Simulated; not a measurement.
# A point defect in AlAs

Computed with an electronic-structure code, DFT PBE, scalar-relativistic, plane waves, PAW. Run with 420 eV cutoff, 2×2×2 k-mesh, shifted by half a step, Gaussian smearing of 0.01 eV, collinear spin in charge +1 alone.

Host crystal, relaxed:

```
Al As
1.0
     4.04165    0.00000    0.00000
    -2.02083    3.50017    0.00000
     0.00000    0.00000    6.64117
Al As
2 2
Cartesian
  0.0000 2.3334 0.0046
  2.0208 1.1667 3.3252
  0.0000 2.3334 2.4925
  2.0208 1.1667 5.8130
```

Supercell of 48 atoms, rows in host cell vectors: 2 2 1; -2 0 1; 0 -2 1. Atoms relax at the host's cell, keeping the symmetry that the supercell leaves at the site. The cell is small, so energies carry finite-size errors of tenths of an eV. The host's Kohn–Sham gap is 1.70 eV. Atoms are taken from and returned to the elements' standard states. Charged cells are corrected for image charges with the computed static dielectric tensor (mean 11.5) and aligned with the host's potential at far atoms (alignment terms reach 0.44 eV). No band-filling term is added, and the Fermi level counts from the host's valence band top.

Spin-orbit coupling is left out, which matters for the bands and energies of heavy elements.

The defect is a foreign atom on an Al site at (0.333, 0.667, 0.001) of the host cell.

| charge | E_f at the valence band top (eV) | over the neutral state (eV) | moment (μB) | largest move (Å) | atoms near the site |
| --- | --- | --- | --- | --- | --- |
| +2 | 1.82 | -0.35 | 0.00 | 0.25 | 3 As at 2.72 Å, 1 As at 2.73 Å |
| +1 | 1.77 | -0.39 | 0.50 | 0.31 | 3 As at 2.77 Å, 1 As at 2.78 Å |
| 0 | 2.16 | 0.00 | 0.00 | 0.36 | 4 As at 2.82 Å |

Among the charges computed the stable one is +1 at the valence band top, changing to 0 at 0.39 eV. In charge +2 the extra carrier would gain by moving to a band edge of the host, so it isn't bound in the gap. In charge +1 the cell has partly filled bands: a level of the defect may be part filled, the carrier may sit in the host's bands, or levels may cross between the k points, so transitions that involve it are doubtful. Fractional moments come from partly filled bands of the small cell.

Task: Which element is it? Judge by the nearest distance in charge 0 and covalent radii.
A. Se
B. Bi
C. Pt
D. Ge
E. Cl

Result: B. The nearest neighbour is As at 2.82 Å, and the summed covalent radii with As are 2.67 Å for Bi, 2.21 Å for Cl, 2.39 Å for Ge, 2.55 Å for Pt, 2.39 Å for Se, so Bi fits best. Bonds can miss such sums by a tenth of an ångström or more.

Time and hardware: 7 of the runs behind this took 1.9 s to 6.6 min of wall time each (median 35 s), on 1 to 4 threads of Arm Neoverse V1 (where recorded). For example: PBE single point, 35 s on 4 threads; PBE relaxation (3 runs), 2.8 to 6.6 min each on 4 threads. Launch command of the longest: `dft run input.yaml --threads 4 --pin off --max-ram 6144MiB --backend cpu --events-out ev --progress --plain --runs-dir out`. This isn't a like-for-like benchmark. Some machines were shared, so the times are rough. The program was a development build.
